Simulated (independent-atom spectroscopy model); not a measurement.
k-ratios are calculated against notional pure-element standards by Monte Carlo with 8000 tracks; absorption is included, secondary fluorescence is not, and H to Be give no line.

Q: At 15 keV and take-off angle 40° a compound of density 8.082 g/cm³ gives the k-ratios La Lα 0.289, Al Kα 0.0161, Ni Kα 0.663. It holds only these elements. What is its simplest formula?

A: The composition follows by iterating the matrix correction: La₂AlNi₉, with mass fractions La 33.4 %, Al 3.2 %, Ni 63.4 %. The matrix corrections, mass fraction over k-ratio, are La 1.15, Al 2.01, Ni 0.96; the escaping fractions of the generated X-rays are La 0.95, Al 0.39, Ni 0.97.

Run: 0.63 s of CPU time on 1 thread of Intel(R) Xeon(R) Processor @ 2.60GHz (shared host), peak memory 0.87 GiB. The time includes the standards where they had not yet been cached.
